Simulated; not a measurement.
The system is TaCuN2.

```
Ta Cu N
1.0
     1.56800    0.90529    5.81267
    -1.56800    0.90529    5.81267
     0.00000   -1.81057    5.81267
Ta Cu N
1 1 2
Direct
  0.50000 0.50000 0.50000
  0.00000 0.00000 0.00000
  0.88100 0.88100 0.88100
  0.11900 0.11900 0.11900
```

Program: an electronic-structure code. Alike in all runs: task band structure; potentials or basis built-in PAW; no spin polarisation; cell as given; k mesh 10 × 10 × 10; cutoff (eV) 420; smearing fermi-dirac 0.05 eV.

Question: Order these runs on this cell by their pressure, lowest first.
A. level PBEsol
B. level PBEsol+U; U Cu d U = 2 eV, Ta d U = 2 eV; hubbard projectors ortho-atomic (the default); double counting fll (the default)
C. level PBEsol+U; U Cu d U = 4 eV, Ta d U = 4 eV; hubbard projectors ortho-atomic (the default); double counting fll (the default)
D. level PBEsol+U; U Cu d U = 8 eV, Ta d U = 8 eV; hubbard projectors ortho-atomic (the default); double counting fll (the default)
E. level PBEsol+U; U Cu d U = 6 eV, Ta d U = 6 eV; hubbard projectors ortho-atomic (the default); double counting fll (the default)

Answer: A (17.6 GPa), B (19.4 GPa), C (21.5 GPa), E (23.8 GPa), D (26.3 GPa).

Caveats: the PAW data sets come from PBE, with cores solved anew for the run's functional, which leaves a small shift of forces and pressure.

Wall time of the runs with 4 atoms in the input: PBEsol band structure, 9.4 s; PBEsol+U band structure (4 runs), 13 s each. They ran on 2 threads of Arm Neoverse V1. Launch command: `dft run input.yaml --threads 2 --pin off --max-ram 5632MiB --backend cpu --events-out ev --progress --plain --runs-dir out`. Each time covers all that its run computed. The hosts were shared with other jobs. The program was a development build.
